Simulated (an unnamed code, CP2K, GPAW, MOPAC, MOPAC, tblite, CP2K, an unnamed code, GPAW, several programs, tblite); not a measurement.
# CdSiP2 from cheap methods to r2SCAN

CdSiP2 is computed with 10 methods of unlike cost, up to r2SCAN.

Method: no spin polarisation, static lattice; gaps from single points on the cell relaxed beforehand with r²SCAN, in MOPAC, tblite, CP2K, the unnamed code, GPAW (versions at each run).

4 further runs of the same task are left out: 4 set aside as unsound or not needed.

**Measured values to compare with.**

All values below are for bulk crystals and are compiled in reference works, so they suit broad comparison with theory more than fine tests.

Two compilations give the tetragonal cell as $a = 5.678$ Å and $c = 10.431$ Å [1, 2], the first of them at room temperature [1]. A third gives $a = 5.679 \pm 0.001$ Å, also at room temperature [3]. The cell volume is quoted as $0.336$ nm$^3$ [7], which matches these lengths. Pycnometry gives a density of $3.97$ g/cm$^3$ [8], less than 1% below the density that the cell implies. The mean linear expansion along $a$ is $11 \times 10^{-6}$ K$^{-1}$ between 300 and 570 K [4]. Thermal expansion makes the room-temperature $a$ longer than that of a static lattice by roughly 0.01 Å, and zero-point motion adds a little more.

Optical absorption at 80 K shows the $n = 1$ exciton line at $2.085$ eV [4]. Thermoabsorption at 90 K puts the pseudodirect gap at $2.08$ eV [4]. The two agree within rounding, though the interband gap should lie above the exciton line by the exciton binding energy. Other compilations give an experimental gap of $2.2$ eV [5] and a minimum gap of $2.2$ eV at room temperature [6]. This is higher than the low-temperature values, whereas warming normally narrows the gap, so the figures do not form a temperature series. A static calculation without excitons should give a gap above the measured absorption edge, because electron–phonon coupling, including its zero-point part, and exciton binding both lower the edge.

Thermoabsorption at 90 K also gives valence-band splittings of $0.07$ eV from spin-orbit coupling and $0.20$ eV from the crystal field [4]; the latter is best compared as a magnitude.

Thermoreflectance gives the stronger direct transitions, which lie well above the lowest gap. Those labelled $\Gamma_{5v} \to \Gamma_{1c}$ are at $2.65$ eV at 293 K (B and C together) and $2.71$ eV at 90 K (B) [4]. The A transition, labelled $\Gamma_{4v} \to \Gamma_{1c}$, is at $2.86$ eV at 293 K and $2.945$ eV at 90 K [4]. These labels place $\Gamma_{5v}$ above $\Gamma_{4v}$, the reverse of the usual order in a chalcopyrite with $c/a$ well below 2, so the assignments are doubtful even if the energies are sound. Room-temperature electroreflectance, with A, B and C unresolved, gives $2.75$ eV [4], between the two thermoreflectance energies at 293 K. Higher thermoreflectance structures at 90 K lie at $4.37$ eV, tentatively assigned to $\Gamma$ or T, and $4.63$ eV, tentatively assigned to N [4].

X-ray spectroscopy at room temperature gives a total valence-band width of $13.4$ eV [4].

Refractometry at room temperature and $0.6328$ µm gives $n_o = 3.414$ and $n_e = 3.379$ [4], a difference $n_e - n_o$ of $-0.035$. A birefringence measurement at $0.6$ eV gives $-0.051$ [4]. The first wavelength is close to the absorption edge, so each value should be compared with a calculation at its own photon energy.

Sources

[1] a printed reference work, on physico-chemical properties of semiconductors by crystal structure
[2] a printed reference work, on chemical bond parameters of complex crystals
[3] a printed reference work, on structure and electronic properties of II-IV-V2 chalcopyrite semiconductors
[4] a printed reference work, on properties of II-IV-V2 chalcopyrite semiconductors
[5] a printed reference work, on machine learning prediction of chalcopyrite band gaps
[6] a printed reference work, on properties of tetrahedral and other compound semiconductors
[7] a printed reference work, on thermal and mechanical properties of II-IV-V2 chalcopyrite semiconductors
[8] a printed reference work, on properties of II-IV-V2 chalcopyrite semiconductor compounds

Compared below:

From “Uncovering a Vital Band Gap Mechanism of Pnictides”, 2022, pmc:9109059, for a bulk crystal of CdSiP2: band gap 2.15 eV.

The results are compared with them further down.

## 1. The structure to begin with

The structure is tetragonal, space group I-42d (No. 122). Conventional cell: a = 5.694 Å, b = 5.694 Å, c = 10.484 Å, α = 90.00°, β = 90.00°, γ = 90.00°. Cd (site symmetry -4) is surrounded by 4 P at 2.57 Å. Si (site symmetry -4) is surrounded by 4 P at 2.26 Å. Around P (site symmetry 2) lie 2 Si at 2.26 Å and 2 Cd at 2.57 Å.

Coordinates:

```
CELL_PARAMETERS angstrom
-2.84686 2.84686 5.24206
2.84686 -2.84686 5.24206
2.84686 2.84686 -5.24206
ATOMIC_POSITIONS crystal
Cd 0.75000 0.25000 0.50000
Cd 0.00000 0.00000 0.00000
Si 0.50000 0.50000 0.00000
Si 0.25000 0.75000 0.50000
P 0.87500 0.82884 0.45384
P 0.17116 0.62500 0.04616
P 0.37500 0.42116 0.54616
P 0.57884 0.12500 0.95384
```

The structure type (database structure) is imposed and need not be the compound's stable one.

## 2. PM6 (semi-empirical, MOPAC 23.2.5)

The gap of PM6 and PM7 is a difference of Hartree-Fock-like orbital energies, with no screening; it often comes out too large, and it hangs on the parameters.

run.mop

```
PM6 1SCF GRADIENTS AUX(PRECISION=6) THREADS=1
crystal as a cluster of 2x2x1 conventional cells

Cd 0.000000 1 2.846855 1 2.621031 1
Cd 0.000000 1 0.000000 1 0.000000 1
Si 0.000000 1 0.000000 1 5.242062 1
Si 2.846855 1 0.000000 1 2.621031 1
P 1.160612 1 1.423428 1 6.552577 1
P 1.423428 1 10.226809 1 3.931546 1
P 1.686244 1 1.423428 1 1.310515 1
P 1.423428 1 4.007467 1 9.173608 1
Cd 5.693710 1 2.846855 1 2.621031 1
Cd 5.693710 1 0.000000 1 0.000000 1
Si 5.693710 1 0.000000 1 5.242062 1
Si 8.540566 1 0.000000 1 2.621031 1
P 6.854322 1 1.423428 1 6.552577 1
P 7.117138 1 10.226809 1 3.931546 1
P 7.379954 1 1.423428 1 1.310515 1
P 7.117138 1 4.007467 1 9.173608 1
Cd 0.000000 1 8.540566 1 2.621031 1
Cd 0.000000 1 5.693710 1 0.000000 1
Si 0.000000 1 5.693710 1 5.242062 1
Si 2.846855 1 5.693710 1 2.621031 1
P 1.160612 1 7.117138 1 6.552577 1
P 1.423428 1 4.533099 1 3.931546 1
P 1.686244 1 7.117138 1 1.310515 1
P 1.423428 1 9.701177 1 9.173608 1
Cd 2.846855 1 5.693710 1 7.863093 1
Cd 2.846855 1 2.846855 1 5.242062 1
Si 2.846855 1 2.846855 1 0.000000 1
Si 5.693710 1 2.846855 1 7.863093 1
P 4.007467 1 4.270283 1 1.310515 1
P 4.270283 1 1.686244 1 9.173608 1
P 4.533099 1 4.270283 1 6.552577 1
P 4.270283 1 6.854322 1 3.931546 1
Cd 5.693710 1 8.540566 1 2.621031 1
Cd 5.693710 1 5.693710 1 0.000000 1
Si 5.693710 1 5.693710 1 5.242062 1
Si 8.540566 1 5.693710 1 2.621031 1
P 6.854322 1 7.117138 1 6.552577 1
P 7.117138 1 4.533099 1 3.931546 1
P 7.379954 1 7.117138 1 1.310515 1
P 7.117138 1 9.701177 1 9.173608 1
Cd 8.540566 1 5.693710 1 7.863093 1
Cd 8.540566 1 2.846855 1 5.242062 1
Si 8.540566 1 2.846855 1 0.000000 1
Si 0.000000 1 2.846855 1 7.863093 1
P 9.701177 1 4.270283 1 1.310515 1
P 9.963993 1 1.686244 1 9.173608 1
P 10.226809 1 4.270283 1 6.552577 1
P 9.963993 1 6.854322 1 3.931546 1
Cd 2.846855 1 0.000000 1 7.863093 1
Cd 2.846855 1 8.540566 1 5.242062 1
Si 2.846855 1 8.540566 1 0.000000 1
Si 5.693710 1 8.540566 1 7.863093 1
P 4.007467 1 9.963993 1 1.310515 1
P 4.270283 1 7.379954 1 9.173608 1
P 4.533099 1 9.963993 1 6.552577 1
P 4.270283 1 1.160612 1 3.931546 1
Cd 8.540566 1 0.000000 1 7.863093 1
Cd 8.540566 1 8.540566 1 5.242062 1
Si 8.540566 1 8.540566 1 0.000000 1
Si 0.000000 1 8.540566 1 7.863093 1
P 9.701177 1 9.963993 1 1.310515 1
P 9.963993 1 7.379954 1 9.173608 1
P 10.226809 1 9.963993 1 6.552577 1
P 9.963993 1 1.160612 1 3.931546 1
Tv 11.387421 1 0.000000 1 0.000000 1
Tv 0.000000 1 11.387421 1 0.000000 1
Tv 0.000000 1 0.000000 1 10.484124 1
```

Run with:

```console
mopac run.mop
```

Standard output, cut to the lines that bear on the results:

```text
[...]
           Empirical Formula: Cd16 Si16 P32  =    64 atoms
[...]
     SCF FIELD WAS ACHIEVED
[...]
                                                       MOPAC v23.2.5 Linux
          FINAL HEAT OF FORMATION =     -10988.19947 KCAL/MOL =  -45974.62658 KJ/MOL
          H.o.F. per unit cell    =       -686.76247 KCAL, for 16 unit cells, unit cell = Cd1 Si1 P2
          GRADIENT NORM           =       1247.28887          =       155.91111 PER ATOM
          IONIZATION POTENTIAL    =          7.793866 EV
          HOMO LUMO ENERGIES (EV) =         -7.794 -0.776
          NO. OF FILLED LEVELS    =        128
          MOLECULAR WEIGHT        =       3239.0883         POINT GROUP:  C1
          VOLUME OF UNIT CELL     =       1359.512 CUBIC ANGSTROMS
          DENSITY                 =          3.956 GRAMS/CC
                              A   =         11.387 ANGSTROMS
                              B   =         11.387 ANGSTROMS
                              C   =         10.484 ANGSTROMS
[...]
                             CARTESIAN COORDINATES
   1   Cd        0.000000000     2.846855000     2.621031000
   2   Cd        0.000000000     0.000000000     0.000000000
   3   Si        0.000000000     0.000000000     5.242062000
   4   Si        2.846855000     0.000000000     2.621031000
   5    P        1.160612000     1.423428000     6.552577000
   6    P        1.423428000    10.226809000     3.931546000
   7    P        1.686244000     1.423428000     1.310515000
   8    P        1.423428000     4.007467000     9.173608000
   9   Cd        5.693710000     2.846855000     2.621031000
  10   Cd        5.693710000     0.000000000     0.000000000
  11   Si        5.693710000     0.000000000     5.242062000
  12   Si        8.540566000     0.000000000     2.621031000
  13    P        6.854322000     1.423428000     6.552577000
[...]
 * JOB ENDED NORMALLY *
[...]
```

It took 10 s on 1 thread of Arm Neoverse V1, shared host; peak memory 0.074 GiB.

Gap 7.02 eV. The 64 atoms of the cluster fold only a few k-points onto the zone centre, so gap and energy may not be converged in the cluster's size. The state is unphysical (a heat of formation of -172 kcal/mol an atom), so these numbers say nothing of the crystal.

## 3. PM7 (semi-empirical, MOPAC 23.2.5)

run.mop

```
PM7 1SCF GRADIENTS AUX(PRECISION=6) THREADS=1
crystal as a cluster of 2x2x1 conventional cells

Cd 0.000000 1 2.846855 1 2.621031 1
Cd 0.000000 1 0.000000 1 0.000000 1
Si 0.000000 1 0.000000 1 5.242062 1
Si 2.846855 1 0.000000 1 2.621031 1
P 1.160612 1 1.423428 1 6.552577 1
P 1.423428 1 10.226809 1 3.931546 1
P 1.686244 1 1.423428 1 1.310515 1
P 1.423428 1 4.007467 1 9.173608 1
Cd 5.693710 1 2.846855 1 2.621031 1
Cd 5.693710 1 0.000000 1 0.000000 1
Si 5.693710 1 0.000000 1 5.242062 1
Si 8.540566 1 0.000000 1 2.621031 1
P 6.854322 1 1.423428 1 6.552577 1
P 7.117138 1 10.226809 1 3.931546 1
P 7.379954 1 1.423428 1 1.310515 1
P 7.117138 1 4.007467 1 9.173608 1
Cd 0.000000 1 8.540566 1 2.621031 1
Cd 0.000000 1 5.693710 1 0.000000 1
Si 0.000000 1 5.693710 1 5.242062 1
Si 2.846855 1 5.693710 1 2.621031 1
P 1.160612 1 7.117138 1 6.552577 1
P 1.423428 1 4.533099 1 3.931546 1
P 1.686244 1 7.117138 1 1.310515 1
P 1.423428 1 9.701177 1 9.173608 1
Cd 2.846855 1 5.693710 1 7.863093 1
Cd 2.846855 1 2.846855 1 5.242062 1
Si 2.846855 1 2.846855 1 0.000000 1
Si 5.693710 1 2.846855 1 7.863093 1
P 4.007467 1 4.270283 1 1.310515 1
P 4.270283 1 1.686244 1 9.173608 1
P 4.533099 1 4.270283 1 6.552577 1
P 4.270283 1 6.854322 1 3.931546 1
Cd 5.693710 1 8.540566 1 2.621031 1
Cd 5.693710 1 5.693710 1 0.000000 1
Si 5.693710 1 5.693710 1 5.242062 1
Si 8.540566 1 5.693710 1 2.621031 1
P 6.854322 1 7.117138 1 6.552577 1
P 7.117138 1 4.533099 1 3.931546 1
P 7.379954 1 7.117138 1 1.310515 1
P 7.117138 1 9.701177 1 9.173608 1
Cd 8.540566 1 5.693710 1 7.863093 1
Cd 8.540566 1 2.846855 1 5.242062 1
Si 8.540566 1 2.846855 1 0.000000 1
Si 0.000000 1 2.846855 1 7.863093 1
P 9.701177 1 4.270283 1 1.310515 1
P 9.963993 1 1.686244 1 9.173608 1
P 10.226809 1 4.270283 1 6.552577 1
P 9.963993 1 6.854322 1 3.931546 1
Cd 2.846855 1 0.000000 1 7.863093 1
Cd 2.846855 1 8.540566 1 5.242062 1
Si 2.846855 1 8.540566 1 0.000000 1
Si 5.693710 1 8.540566 1 7.863093 1
P 4.007467 1 9.963993 1 1.310515 1
P 4.270283 1 7.379954 1 9.173608 1
P 4.533099 1 9.963993 1 6.552577 1
P 4.270283 1 1.160612 1 3.931546 1
Cd 8.540566 1 0.000000 1 7.863093 1
Cd 8.540566 1 8.540566 1 5.242062 1
Si 8.540566 1 8.540566 1 0.000000 1
Si 0.000000 1 8.540566 1 7.863093 1
P 9.701177 1 9.963993 1 1.310515 1
P 9.963993 1 7.379954 1 9.173608 1
P 10.226809 1 9.963993 1 6.552577 1
P 9.963993 1 1.160612 1 3.931546 1
Tv 11.387421 1 0.000000 1 0.000000 1
Tv 0.000000 1 11.387421 1 0.000000 1
Tv 0.000000 1 0.000000 1 10.484124 1
```

Run with:

```console
mopac run.mop
```

Standard output, cut to the lines that bear on the results:

```text
[...]
           Empirical Formula: Cd16 Si16 P32  =    64 atoms
[...]
     SCF FIELD WAS ACHIEVED
[...]
                                                       MOPAC v23.2.5 Linux
          FINAL HEAT OF FORMATION =       4580.38840 KCAL/MOL =   19164.34506 KJ/MOL
          H.o.F. per unit cell    =        286.27427 KCAL, for 16 unit cells, unit cell = Cd1 Si1 P2
          GRADIENT NORM           =       2093.16831          =       261.64604 PER ATOM
          IONIZATION POTENTIAL    =         10.894792 EV
          HOMO LUMO ENERGIES (EV) =        -10.895 -8.840
          NO. OF FILLED LEVELS    =        128
          MOLECULAR WEIGHT        =       3239.0883         POINT GROUP:  C1
          VOLUME OF UNIT CELL     =       1359.512 CUBIC ANGSTROMS
          DENSITY                 =          3.956 GRAMS/CC
                              A   =         11.387 ANGSTROMS
                              B   =         11.387 ANGSTROMS
                              C   =         10.484 ANGSTROMS
[...]
 * JOB ENDED NORMALLY *
[...]
```

It took 9.6 s on 1 thread of Arm Neoverse V1, shared host; peak memory 0.074 GiB.

Gap 2.05 eV. The 64 atoms of the cluster fold only a few k-points onto the zone centre, so gap and energy may not be converged in the cluster's size. The state is unphysical (a heat of formation of +72 kcal/mol an atom), so these numbers say nothing of the crystal.

## 4. GFN1-xTB (tight binding, tblite 0.8.0)

run.py

```python
import json
from ase import Atoms
from ase.build import make_supercell
from ase.units import Bohr, GPa, Hartree
from tblite.interface import Calculator

atoms = Atoms(['Cd', 'Cd', 'Si', 'Si', 'P', 'P', 'P', 'P'],
              cell=[[-2.84685517, 2.84685517, 5.24206179], [2.84685517, -2.84685517, 5.24206179], [2.84685517, 2.84685517, -5.24206179]],
              scaled_positions=[[0.75, 0.25, 0.5], [0.0, 0.0, 0.0], [0.5, 0.5, 0.0], [0.25, 0.75, 0.5], [0.875, 0.828840988, 0.453840988], [0.171159012, 0.625, 0.046159012], [0.375, 0.421159012, 0.546159012], [0.578840988, 0.125, 0.953840988]],
              pbc=True)
cluster = make_supercell(atoms, [[0, 2, 2], [2, 0, 2], [1, 1, 0]])
calc = Calculator('GFN1-xTB', cluster.numbers, cluster.positions / Bohr, lattice=cluster.cell[:] / Bohr, periodic=cluster.pbc)
calc.set('temperature', 0.02 / Hartree)
calc.set('max-iter', 150)
res = calc.singlepoint()
levels = res.get('orbital-energies') * Hartree
nv = round(res.get('orbital-occupations').sum() / 2)
cells = len(cluster) // len(atoms)
out = {'energy_per_cell': res.get('energy') * Hartree / cells, 'homo': levels[nv - 1], 'lumo': levels[nv],
       'stress': (-res.get('virial') * Hartree / cluster.get_volume() / GPa).tolist(), 'charges': res.get('charges')[:len(atoms)].tolist(), 'electrons': 2 * nv / cells}
json.dump(out, open('results.json', 'w'))
for key, value in out.items():
    print(key, value)
```

Run with:

```console
python run.py
```

Standard output:

```text
------------------------------------------------------------
  cycle        total energy    energy error   density error
------------------------------------------------------------
      1     -126.6023017344  -1.2675221E+02   5.7982252E-01
      2     -113.4350996469   1.3167202E+01   5.2557178E-01
      3     -115.5083238597  -2.0732242E+00   5.3370555E-01
      4     -128.4580454008  -1.2949722E+01   9.5030989E-02
      5     -129.0288354959  -5.7079010E-01   2.6322621E-02
      6     -129.0102305813   1.8604915E-02   3.6365687E-02
      7     -129.0537700881  -4.3539507E-02   1.0665831E-03
      8     -129.0537422139   2.7874243E-05   7.9594609E-04
      9     -129.0537703578  -2.8143909E-05   3.9291722E-04
     10     -129.0537754471  -5.0893354E-06   7.7218577E-05
     11     -129.0537757989  -3.5181617E-07   6.0339551E-06
------------------------------------------------------------

energy_per_cell -438.966513895879
homo -9.881479866261614
lumo -7.484328066546666
stress [[4.120758005867067, 5.5188953509633453e-08, -9.405394247454143e-07], [5.5188952948807486e-08, 4.120757948850352, -6.533491883721331e-08], [-9.405394248417916e-07, -6.53349189805965e-08, 2.474621929178369]]
charges [0.13031505285277933, 0.1303222640458911, 0.06604980823906315, 0.06604376483917651, -0.09819121616366738, -0.09820168422057608, -0.09818671822841243, -0.0981875556904879]
electrons 32.0
```

Gap 2.40 eV; pressure 3.6 GPa. The 64 atoms of the cluster fold only a few k-points onto the zone centre, so gap and energy may not be converged in the cluster's size.

Further single points at scaled volumes (the reference cell, shape and fractional coordinates held; logs not shown):

```
volume (Å³/atom)  energy (meV/atom, from the lowest)
           18.69                               178.5
           19.97                                61.9
           21.24                                 8.5
           22.52                                 0.0
           23.79                                23.6
```

A third-order Birch-Murnaghan fit gives V₀ = 22.16 Å³ an atom and B₀ = 76 GPa, with shape and fractional coordinates held.

(Part 1 of 2 ends here.)
